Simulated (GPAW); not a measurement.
# HgS (Fm-3m) in GPAW: notebook

One crystal, HgS, is run at these levels: PBE, RPBE, LDA; tasks: single point.

All numbers are computed with GPAW 26.7.0; they aren't measurements. Logs are shortened: lines on timing, memory, paths and dates and some standing lists are left out, and cuts for length are marked. The log counts tension as positive stress, the text compression.

**1. The crystal as given**

It takes space group Fm-3m (No. 225, cubic). The conventional cell has a = 5.582 Å, b = 5.582 Å, c = 5.582 Å, α = 90.00°, β = 90.00°, γ = 90.00°. Hg (site symmetry m-3m) is surrounded by 6 S at 2.79 Å. S (site symmetry m-3m) is surrounded by 6 Hg at 2.79 Å.

Measurements of this composition are mostly on another form, of space group No. 152.

**2. Single point, PBE**

The input, run.py:

```python
from ase.dft.bandgap import bandgap
from ase.io import read, write
from ase.units import GPa
from gpaw import GPAW, PW

atoms = read('HgS.xyz')

calc = GPAW(mode=PW(600),
            xc='PBE',
            kpts={'size': (8, 8, 8), 'gamma': True},
            occupations={'name': 'methfessel-paxton', 'order': 0, 'width': 0.1},
            nbands=18,
            convergence={'density': 1e-05, 'energy': 1e-05},
            maxiter=150,
            txt='gpaw.txt')
atoms.calc = calc
energy = atoms.get_potential_energy()
forces = atoms.get_forces()
stress = atoms.get_stress()
calc.write('gs.gpw')
write('result.traj', atoms)
print(f'Energy: {energy:.6f} eV')
print('Forces (eV/A):')
print(forces.round(4))
print('Stress (GPa):', (stress / GPa).round(3))
print('Fermi level:', round(calc.get_fermi_level(), 4), 'eV')
print(f'Gap: {bandgap(calc)[0]:.4f} eV, direct: {bandgap(calc, direct=True)[0]:.4f} eV')
```

The input, HgS.xyz:

```xyz
2
Lattice="0.0000000000 2.7907650000 2.7907650000 2.7907650000 0.0000000000 2.7907650000 2.7907650000 2.7907650000 0.0000000000" Properties=species:S:1:pos:R:3 pbc="T T T"
Hg     0.0000000000      0.0000000000      0.0000000000
S      2.7907650000      2.7907650000      2.7907650000
```

Potentials or basis: GPAW PAW data sets (gpaw-data 1.2.1), pw.

Command:

```sh
$ OMP_NUM_THREADS=1 python run.py
```

gpaw.txt:

```text
__  _  _
 | _ |_)|_||  |
 |__||  | ||/\| - 26.7.0

Input parameters:
  mode=PW(ecut=600.0),
  convergence={'density': 1e-05, 'energy': 1e-05},
  kpts=MonkhorstPack(size=(8, 8, 8), gamma=True),
  maxiter=150,
  nbands=18,
  occupations=Occupations(name='methfessel-paxton', order=0, width=0.1),
  xc=XC(name='PBE')

Diagonalizing LCAO Hamiltonian
Converting LCAO to pw mode

                S

       Hg

Atoms  # Å, Bohr magnetons
|   | symbol |        x |        y |        z |    initial magnetic moments |
|---|--------|----------|----------|----------|-----------------------------|
| 0 |     Hg | 0.000000 | 0.000000 | 0.000000 | ( 0.0000,  0.0000,  0.0000) |
| 1 |      S | 2.790765 | 2.790765 | 2.790765 | ( 0.0000,  0.0000,  0.0000) |

Unit cell  # Å
| periodic |        x |        y |        z |  lengths |    angles |
|----------|----------|----------|----------|----------|-----------|
|      yes | 0.000000 | 2.790765 | 2.790765 | 3.946738 | 60.000000 |
|      yes | 2.790765 | 0.000000 | 2.790765 | 3.946738 | 60.000000 |
|      yes | 2.790765 | 2.790765 | 0.000000 | 3.946738 | 60.000000 |

Number of symmetries: 48
Symmetry operations  # r_c * U_cc + t_c -> r_c
|    | kind |            matrix            |
|----|------|------------------------------|
|  0 |  σ   |  1, 0, 0,  1, 0,-1,  1,-1, 0 |
|  1 |  C2  |  1, 0, 0,  1,-1, 0,  1, 0,-1 |
|  2 |  E   |  1, 0, 0,  0, 1, 0,  0, 0, 1 |
|  3 |  σ   |  1, 0, 0,  0, 0, 1,  0, 1, 0 |
|  4 |  C4  |  1, 0,-1,  1, 0, 0,  1,-1, 0 |
|  5 |  S6  |  1, 0,-1,  1,-1, 0,  1, 0, 0 |
|  6 |  σ   |  1, 0,-1,  0, 1,-1,  0, 0,-1 |
|  7 |  C3  |  1, 0,-1,  0, 0,-1,  0, 1,-1 |
|  8 |  S6  |  1,-1, 0,  1, 0, 0,  1, 0,-1 |
|  9 |  C4  |  1,-1, 0,  1, 0,-1,  1, 0, 0 |
| 10 |  C3  |  1,-1, 0,  0,-1, 1,  0,-1, 0 |
| 11 |  σ   |  1,-1, 0,  0,-1, 0,  0,-1, 1 |
| 12 |  σ   |  0, 1, 0,  1, 0, 0,  0, 0, 1 |
| 13 |  C4  |  0, 1, 0,  0, 1,-1, -1, 1, 0 |
| 14 |  C3  |  0, 1, 0,  0, 0, 1,  1, 0, 0 |
| 15 |  S6  |  0, 1, 0, -1, 1, 0,  0, 1,-1 |
| 16 |  C2  |  0, 1,-1,  1, 0,-1,  0, 0,-1 |
| 17 |  σ   |  0, 1,-1,  0, 1, 0, -1, 1, 0 |
| 18 |  S4  |  0, 1,-1,  0, 0,-1,  1, 0,-1 |
| 19 |  C4  |  0, 1,-1, -1, 1, 0,  0, 1, 0 |
| 20 |  C3  |  0, 0, 1,  1, 0, 0,  0, 1, 0 |
| 21 |  σ   |  0, 0, 1,  0, 1, 0,  1, 0, 0 |
| 22 |  S6  |  0, 0, 1,  0,-1, 1, -1, 0, 1 |
| 23 |  C4  |  0, 0, 1, -1, 0, 1,  0,-1, 1 |
| 24 |  S4  |  0, 0,-1,  1, 0,-1,  0, 1,-1 |
| 25 |  C3  |  0, 0,-1,  0, 1,-1,  1, 0,-1 |
| 26 |  C2  |  0, 0,-1,  0,-1, 0, -1, 0, 0 |
| 27 |  S6  |  0, 0,-1, -1, 0, 0,  0,-1, 0 |
| 28 |  S4  |  0,-1, 1,  1,-1, 0,  0,-1, 0 |
| 29 |  C4  |  0,-1, 1,  0, 0, 1, -1, 0, 1 |
| 30 |  C2  |  0,-1, 1,  0,-1, 0,  1,-1, 0 |
| 31 |  σ   |  0,-1, 1, -1, 0, 1,  0, 0, 1 |
| 32 |  C3  |  0,-1, 0,  1,-1, 0,  0,-1, 1 |
| 33 |  S6  |  0,-1, 0,  0, 0,-1, -1, 0, 0 |
| 34 |  S4  |  0,-1, 0,  0,-1, 1,  1,-1, 0 |
| 35 |  C2  |  0,-1, 0, -1, 0, 0,  0, 0,-1 |
| 36 |  C2  | -1, 1, 0,  0, 1, 0,  0, 1,-1 |
| 37 |  S6  | -1, 1, 0,  0, 1,-1,  0, 1, 0 |
| 38 |  S4  | -1, 1, 0, -1, 0, 1, -1, 0, 0 |
| 39 |  C3  | -1, 1, 0, -1, 0, 0, -1, 0, 1 |
| 40 |  S6  | -1, 0, 1,  0, 0, 1,  0,-1, 1 |
| 41 |  C2  | -1, 0, 1,  0,-1, 1,  0, 0, 1 |
| 42 |  C3  | -1, 0, 1, -1, 1, 0, -1, 0, 0 |
| 43 |  S4  | -1, 0, 1, -1, 0, 0, -1, 1, 0 |
| 44 |  C2  | -1, 0, 0,  0, 0,-1,  0,-1, 0 |
| 45 |  i   | -1, 0, 0,  0,-1, 0,  0, 0,-1 |
| 46 |  σ   | -1, 0, 0, -1, 1, 0, -1, 0, 1 |
| 47 |  C2  | -1, 0, 0, -1, 0, 1, -1, 1, 0 |

BZ-sampling:
  Number of BZ points: 512
  Number of IBZ points: 29

  Monkhorst-Pack size: [8, 8, 8]
  Monkhorst-Pack shift: [0.0625, 0.0625, 0.0625]

K-points  # in reciprocal-cell coordinates
|     |                                coordinates |     weight |
|-----|--------------------------------------------|------------|
|   0 | (  0.00000000,   0.00000000,   0.00000000) | 0.00195312 |
|   1 | (  0.12500000,   0.12500000,   0.00000000) | 0.01171875 |
|   2 | (  0.12500000,   0.12500000,   0.12500000) | 0.01562500 |
|   3 | (  0.25000000,   0.12500000,   0.12500000) | 0.02343750 |
|   4 | (  0.25000000,   0.25000000,   0.00000000) | 0.01171875 |
|   5 | (  0.25000000,   0.25000000,   0.12500000) | 0.04687500 |
|   6 | (  0.25000000,   0.25000000,   0.25000000) | 0.01562500 |
|   7 | (  0.37500000,   0.25000000,  -0.37500000) | 0.04687500 |
|   8 | (  0.37500000,   0.25000000,   0.12500000) | 0.04687500 |
|   9 | (  0.37500000,   0.25000000,   0.25000000) | 0.04687500 |
| ... |                                            |            |
|  28 | (  0.50000000,   0.50000000,   0.50000000) | 0.00781250 |

Plane wave coefficients: 1475
Cutoff: 600.0 eV

Spin-components: 1 (collinear spins)
Bands:           18
Projectors:      11
Spin-degeneracy: 2
Datatype:        complex128

Parallelization:
  kpt:    1
  domain: 1
  band:   1

Density:
  Valence electrons: 24.0
  Components: 1
  Grid points: [24 24 24]
  Charge: 0.0  # |e|

Potential:
  Grid points: [24 24 24]

species:
  Hg:
    name:    Mercury
    Z:       80.0
    valence: 18
    core:    62
    charge:  0.0  # [|e|]
    compensation charges:
      type: gauss
      rc: 0.41  # [Å]
      lmax: 2
    cutoffs:
      filter: 2.17  # [Å]
      core: 2.06  # [Å]
    projectors
    | kind |    occ | energy [eV] | rcut [Å] |
    |------|--------|-------------|----------|
    |   6s |  2.000 |      -6.783 |    1.307 |
    |   5p |  6.000 |     -66.572 |    1.291 |
    |   6p |  0.000 |      -1.056 |    1.291 |
    |   5d | 10.000 |      -9.891 |    1.302 |
    |    s |        |      20.429 |    1.307 |
    |    d |        |      17.320 |    1.302 |

    Using partial waves for Hg as LCAO basis

  S:
    name:    Sulfur
    Z:       16.0
    valence: 6
    core:    10
    charge:  0.0  # [|e|]
    compensation charges:
      type: gauss
      rc: 0.24  # [Å]
      lmax: 2
    cutoffs:
      filter: 1.77  # [Å]
      core: 1.66  # [Å]
    projectors
    | kind |    occ | energy [eV] | rcut [Å] |
    |------|--------|-------------|----------|
    |   3s |  2.000 |     -17.254 |    0.974 |
    |   3p |  4.000 |      -7.008 |    0.979 |
    |    s |        |       9.957 |    0.974 |
    |    p |        |      20.203 |    0.979 |
    |    d |        |       0.000 |    0.900 |

    Using partial waves for S as LCAO basis

Reference energy: -544013.398625  # eV

eigensolver:
  PPCG
  Converge bands: occupied
  niter=2

density mixing:
  MSR1-Mixer
  Pratt-step length: 0.05
  Maximum mixing coefficient: 0.75
  Old densities: 10
  SVD Regularization: 0.005
  Good broyden scale: 1.0
  Trust region scale: 1.0
  Backstep threshold: 4.0
  History deletion threshold: 6.0
  Fourier metric: weight=20.0, sigma=0.015

occupation numbers:
  Methfessel-Paxton:
    width: 0.1000  # eV
    order: 0

poisson solver:
  ecut: 4800.0  # eV

xc functional:
  name: PBE with 2 nearest neighbor stencil

convergence criteria:
- Maximum integral of absolute [dens]ity change: 1e-05 electrons / valence electron
- Maximum [total energy] change in last 3 cyles: 1e-05 eV / valence electron
- Maximum integral of absolute [eigenst]ate change: 4e-08 eV^2 / valence electron
maximum number of iterations: 150

SCF iterations
|iter     | |      energy | eigst |  dens |
|---------|-|-------------|-------|-------|
|iter:   1| |   -5.345810 | -0.18 |       |
|iter:   2| |   -5.244721 | -2.13 | -1.27 |
|iter:   3| |   -4.997960 | -1.81 | -1.32 |
|iter:   4| |   -5.015480 | -2.61 | -1.83 |
|iter:   5| |   -5.022091 | -3.10 | -2.21 |
|iter:   6| |   -5.022578 | -4.48 | -3.15 |
|iter:   7| |   -5.022659 | -5.02 | -3.71 |
|iter:   8| |   -5.022660c| -6.95 | -4.47 |
|iter:   9| |   -5.022660c| -7.76c| -5.03c|

Converged in 9 steps
Energy contributions relative to reference atoms: (reference = -544013.398625)

Energy contributions:
  Kinetic:          27.046872
  Coulomb:         -22.206047
  Zero:             -2.105694
  External:          0.000000
  Xc:               -7.754525
  Entropy:          -0.006535
  Spinorbit:         0.000000
  ----------------------------
  Free energy:      -5.025928
  Extrapolated:     -5.022660

dipole moment: (-19.089762, -19.089762, -19.089762)  # |e|*Ang

Fermi level: 5.718
Eigenvalues  # (at kpt = [0.000, 0.000, 0.000])
| band index |      eig [eV] | occ [0-2] |
|------------|---------------|-----------|
|          0 |       -56.934 |     2.000 |
|        ... |               |           |
|          5 |        -0.564 |     2.000 |
|          6 |        -0.564 |     2.000 |
|          7 |        -0.559 |     2.000 |
|          8 |        -0.559 |     2.000 |
|          9 |         4.494 |     2.000 |
|         10 |         4.494 |     2.000 |
|         11 |         4.494 |     2.000 |
|         12 |         4.960 |     2.000 |
|         13 |        15.255 |     0.000 |
|         14 |        15.255 |     0.000 |
|         15 |        15.255 |     0.000 |
|         16 |        16.690 |     0.000 |
|         17 |        16.690 |     0.000 |

No gap
No difference between direct/indirect transitions

Forces  # eV/Ang
|        x |       y |       z |
|----------|---------|---------|
| -0.00000 | 0.00000 | 0.00000 |  # Hg   0
| -0.00000 | 0.00000 | 0.00000 |  # S    1

Stress tensor  # eV/Ang^3
|         x |         y |         z |
|-----------|-----------|-----------|
|  0.001570 |  0.000000 | -0.000000 |
|  0.000000 |  0.001570 | -0.000000 |
| -0.000000 | -0.000000 |  0.001570 |

# Writing to gs.gpw (mode='')
```

Run time: 13 s. Hardware: 1 thread of Arm Neoverse V2, shared host; peak memory 0.16 GiB.

What came out:

| Quantity | Value |
| --- | --- |
| Free energy | -5.0259 eV |
| Pressure | -0.3 GPa |
| Band gap on the k mesh | none (metal or under the smearing width) |

The run has no spin-orbit coupling, so splittings on Hg are missing.

**3. Single point, RPBE**

Edit run.py of step 2 so:

```diff
@@ -5,6 +5,6 @@
 
-atoms = read('HgS.xyz')
+atoms = read('POSCAR')
 
 calc = GPAW(mode=PW(600),
-            xc='PBE',
+            xc='RPBE',
             kpts={'size': (8, 8, 8), 'gamma': True},
```

The input, POSCAR:

```
HgS
1.0
    0.0000000000      2.7907650000      2.7907650000
    2.7907650000      0.0000000000      2.7907650000
    2.7907650000      2.7907650000      0.0000000000
Hg S
1 1
Direct
    0.0000000000      0.0000000000      0.0000000000
    0.5000000000      0.5000000000      0.5000000000
```

Potentials or basis: the program's PAW data sets (release 1.2.1) made for this functional, pw.

Command:

```sh
$ OMP_NUM_THREADS=1 python run.py
```

Run time: 14 s. Hardware: 1 thread of Arm Neoverse V2, shared host; peak memory 0.16 GiB.

Results (log left out):

```
Free energy            : -4.2194 eV
Pressure               : 2.3 GPa
Band gap on the k mesh : none (metal or under the smearing width)
```

Levels at points of the mesh, in eV from the Fermi level:
| k point | band 10 | band 11 | band 12 | band 13 | band 14 |
| --- | --- | --- | --- | --- | --- |
| (0.00, 0.00, 0.00) | -1.22 | -1.22 | -1.22 | -0.65 | 9.58 |
| (0.50, 0.50, 0.00) | -4.26 | -2.42 | -2.42 | -1.38 | 6.78 |
| (0.50, 0.50, 0.50) | -4.82 | 0.11 | 0.11 | 3.31 | 4.93 |

**4. Single point, LDA (the cell as VASP's run set it)**

Edit run.py of step 3 so:

```diff
@@ -5,8 +5,8 @@
 
-atoms = read('POSCAR')
+atoms = read('HgS.xyz')
 
 calc = GPAW(mode=PW(600),
-            xc='RPBE',
+            xc='LDA',
             kpts={'size': (8, 8, 8), 'gamma': True},
-            occupations={'name': 'methfessel-paxton', 'order': 0, 'width': 0.1},
+            occupations={'name': 'methfessel-paxton', 'order': 0, 'width': 0.02},
             nbands=18,
```

The input, HgS.xyz:

```xyz
2
Lattice="3.9467377100 0.0000000000 0.0000000000 1.9733688550 3.4179751189 0.0000000000 1.9733688550 1.1393250396 3.2224978460" Properties=species:S:1:pos:R:3 pbc="T T T"
Hg     0.0000000000      0.0000000000      0.0000000000
S      3.9467377100      2.2786500792      1.6112489230
```

Command:

```sh
$ OMP_NUM_THREADS=1 python run.py
```

It took 12 s on 1 thread of Arm Neoverse V2, shared host; peak memory 0.15 GiB.

Results (log left out):

```
Free energy            : -6.5283 eV
Pressure               : -6.8 GPa
Band gap on the k mesh : none (metal or under the smearing width)
```

Levels at points of the mesh, in eV from the Fermi level:
```tsv
k point	band 10	band 11	band 12	band 13	band 14
(0.00, 0.00, 0.00)	-1.22	-1.22	-1.22	-0.95	9.47
(0.50, 0.50, 0.00)	-4.37	-2.46	-2.46	-1.67	6.57
(0.50, 0.50, 0.50)	-4.89	0.13	0.13	2.98	4.74
```

The run has no spin-orbit coupling, so splittings on Hg are missing.

**5. Summary**

| level | potentials or basis | cell | smearing | gap on the mesh (eV) | pressure (GPa) |
| --- | --- | --- | --- | --- | --- |
| PBE | GPAW PAW data sets (gpaw-data 1.2.1), pw | as given | gaussian 0.1 eV | none | -0.3 |
| RPBE | the program's PAW data sets (release 1.2.1) made for this functional, pw | as given | gaussian 0.1 eV | none | 2.3 |
| LDA | the program's PAW data sets (release 1.2.1) made for this functional, pw | the cell as VASP's run set it | gaussian 0.02 eV | none | -6.8 |

Alike in all rows: task single point; no spin polarisation; k mesh 8 × 8 × 8; cutoff (eV) 600.

Absolute energies hang on the potentials; compare differences alone.
